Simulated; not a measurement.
Structure: TaNO (started from an entry of an open crystallographic database), at its r2SCAN minimum. The symmetry is P2_1/c (No. 14, monoclinic); a = 4.971 Å, b = 5.035 Å, c = 5.186 Å, β = 99.6° in the conventional setting, 10.66 Å³ an atom. Ta has 3 O at 2.01–2.16 Å and 4 N at 2.05–2.17 Å; N has 4 Ta at 2.05–2.17 Å; O has 3 Ta at 2.01–2.16 Å.

```cif
data_structure
_symmetry_space_group_name_H-M 'P2_1/c'
_symmetry_Int_Tables_number 14
_cell_length_a 4.9714
_cell_length_b 5.0347
_cell_length_c 5.1861
_cell_angle_alpha 90.000
_cell_angle_beta 99.640
_cell_angle_gamma 90.000
_cell_volume 127.97
loop_
_atom_site_label
_atom_site_type_symbol
_atom_site_symmetry_multiplicity
_atom_site_Wyckoff_symbol
_atom_site_fract_x
_atom_site_fract_y
_atom_site_fract_z
_atom_site_occupancy
Ta1 Ta 4 e 0.29304 0.04529 0.21609 1
N1 N 4 e 0.44433 0.75599 0.47889 1
O1 O 4 e 0.06214 0.32577 0.34694 1
```

3 runs of a PAW code on this cell differ in the functional (and in the settings that go with it). Levels are in eV from each run's valence top; v1 is the last filled band, c1 the first empty one.

Run A, mean stress +2.1 GPa (compression positive):

| point | v2 | v1 | c1 | c2 |
| --- | --- | --- | --- | --- |
| Γ | -0.26 | -0.02 | 3.05 | 3.73 |
| Z | -0.04 | -0.04 | 3.65 | 3.65 |
| D | -0.64 | -0.64 | 3.78 | 3.78 |

Run B, mean stress -2.1 GPa (compression positive):

| point | v2 | v1 | c1 | c2 |
| --- | --- | --- | --- | --- |
| Γ | -0.25 | -0.02 | 3.27 | 3.95 |
| Z | -0.05 | -0.05 | 3.85 | 3.85 |
| D | -0.64 | -0.64 | 3.97 | 3.97 |

Run C, mean stress 0.0 GPa (compression positive):

| point | v2 | v1 | c1 | c2 |
| --- | --- | --- | --- | --- |
| Γ | -0.27 | -0.02 | 2.56 | 3.19 |
| Z | -0.05 | -0.05 | 3.12 | 3.12 |
| D | -0.63 | -0.63 | 3.23 | 3.23 |

Q: Match the runs to r2SCAN, r2SCANh, DDH-PBE0.

A: A is DDH-PBE0, B is r2SCANh, C is r2SCAN. In order of the gap: r2SCAN 2.35, DDH-PBE0 2.84, r2SCANh 3.05 eV. The stress vanishes for r2SCAN, which relaxed the cell.

No spin polarisation and no zero-point or thermal motion.

No spin-orbit coupling is included; it can move band edges with weight on the heavy atoms by tenths of an eV.

The stress of a hybrid is loosely converged in these runs.

The meshes of the hybrids are coarse, so their gaps aren't converged to the digits shown.

Time and hardware: 7 timed runs behind this (inputs of 12 atoms) took 4.2 s to 2 min of wall time each (median 28 s), on 4 threads of AMD EPYC 9R45 (Zen 5). For example: PBE band structure, 4.2 s; r2SCAN single point, 6.7 s; PBE relaxation, 26 s; r2SCAN relaxation, 41 s; r2SCANh single point, 2 min. Launch command: `dft run input.yaml --threads 4 --pin off --max-ram 7372MiB --backend cpu --events-out ev --progress --plain --runs-dir out`. Each time covers all that its run computed. The hosts were shared with other jobs. The program was a development build.
